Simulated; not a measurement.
**An elastic constant from a strain scan in Sr2NCl**

Theory: DFT r2SCAN, scalar-relativistic, plane waves, PAW. The runs took a 500 eV cutoff, a Γ-centred 12×12×12 mesh and Gaussian smearing (0.05 eV). No spin polarisation. Energies are free energies at this smearing, counted from the undisturbed cell; pressure is positive in compression.

Zero of the scan (as given, not relaxed at this level; it stands at 0.4 GPa, and it needn't be the usual structure):

```xyz
4
Lattice="1.9443 1.1225 6.9659 -1.9443 1.1225 6.9659 0.0000 -2.2451 6.9659" Properties=species:S:1:pos:R:3 pbc="T T T"
Sr    0.0000    0.0000    4.8232
Sr    0.0000    0.0000   16.0745
N     0.0000    0.0000   10.4489
Cl    0.0000    0.0000    0.0000
```

The cell is strained by ε times the Voigt pattern (0, 0, 1, 0, 0, 0) (xx, yy, zz, yz, xz, xy; engineering shear) with fractional coordinates fixed. The cell holds 4 atoms in V0 = 91.22 Å³. The stress column is τ = (1/V0) dE/dε, got from the stress tensor σ (compression positive) at each point as −det(1 + εP) σ : P(1 + εP)⁻¹, with P the pattern as a tensor.

| ε | ΔE (meV/atom) | τ (GPa) |
| --- | --- | --- |
| -0.0200 | 5.294 | -3.002 |
| -0.0150 | 3.363 | -2.427 |
| -0.0100 | 1.839 | -1.857 |
| -0.0050 | 0.719 | -1.291 |
| 0.0000 | 0.000 | -0.731 |
| 0.0050 | -0.322 | -0.175 |
| 0.0100 | -0.251 | 0.375 |
| 0.0150 | 0.211 | 0.920 |
| 0.0175 | 0.587 | 1.191 |
| 0.0200 | ? | ? |

Which combination of elastic constants does this scan measure, and how large is it?

For small ε, τ = τ0 + Kε with K = pᵀCp, which for this pattern is C33 in the Cartesian frame shown. The parabola through τ at ε = -0.0050, 0 and 0.0050 has slope K = 112 GPa at zero. The energies per cell, E = NΔE, of the same two points give K = 2[E(ε₊)/ε₊ − E(ε₋)/ε₋]/[(ε₊ − ε₋)V0] = 112 GPa, in agreement. These are clamped-ion values.

Predict the withheld row at ε = 0.0200 from the harmonic law, and compare.

ΔE = V0(τ0 ε + Kε²/2)/N = 1.096 meV/atom and τ = 1.50 GPa. The calculation gives 1.058 meV/atom and 1.46 GPa, a miss of 3.4 % of the harmonic energy, so the harmonic law still holds here.

Forces appear on the atoms along this scan, and letting them relax would lower the energy and soften the response.

Time and hardware: 10 of the runs behind this (r2SCAN single point; inputs of 4 atoms) took 46 to 67 s of wall time each (median 48 s), on one thread of Arm Neoverse V1. Launch command: `dft run input.yaml --threads 1 --pin off --max-ram 2560MiB --backend cpu --events-out ev --progress --plain --runs-dir out`. The hosts were shared, so the times are rough. The program was a development build.
